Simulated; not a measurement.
# TaCuN2: the effect of functional

The system is TaCuN2.

```
Ta Cu N
1.0
     1.55748    0.89921    5.77365
    -1.55748    0.89921    5.77365
     0.00000   -1.79842    5.77365
Ta Cu N
1 1 2
Direct
  0.50000 0.50000 0.50000
  0.00000 0.00000 0.00000
  0.88100 0.88100 0.88100
  0.11900 0.11900 0.11900
```

The cell isn't the ideal one: volume scaled by 0.98.

Alike in all runs:

- Program: an electronic-structure code
- Task: single point
- Potentials or basis: built-in PAW
- k mesh: 10 × 10 × 10
- Occupations: fermi-dirac, width 0.05 eV
- Spin: no spin polarisation

```csv
functional,cutoff,gap on the mesh (eV),pressure (GPa),largest force (eV/Å)
LDA,420 eV (not typed: the program's choice for these potentials),0.92,18.0,6.76
PBEsol,420 eV (not typed: the program's choice for these potentials),0.94,23.3,6.85
r2SCAN,500 eV (not typed: the program's choice for these potentials),?,?,?
```

Question: What does the run with functional r2SCAN give?

Answer: gap on the mesh 1.33 eV; pressure 26.9 GPa; largest force 7.17 eV/Å.

Caveats: spin-orbit coupling is left out, which moves the levels of the heavy elements; the PAW data sets come from PBE, with cores solved anew for the run's functional, which leaves a small shift of forces and pressure; forces of over 1 eV/Å show positions far from the minimum, so gaps and moduli don't describe the material at rest.

A k mesh can miss the band edges.

Wall-clock times with 4 atoms in the input: PBEsol single point, 8.3 s on 2 threads of Arm Neoverse N1; LDA single point, 9.5 s on 2 threads of Arm Neoverse N1; r2SCAN single point, 14 s on 2 threads of Intel Xeon at 2.7 GHz. Launch command: `dft run input.yaml --threads 2 --pin off --max-ram 5632MiB --backend cpu --events-out ev --progress --plain --runs-dir out`. This isn't a like-for-like benchmark. The hosts were shared, and the program was a development build.
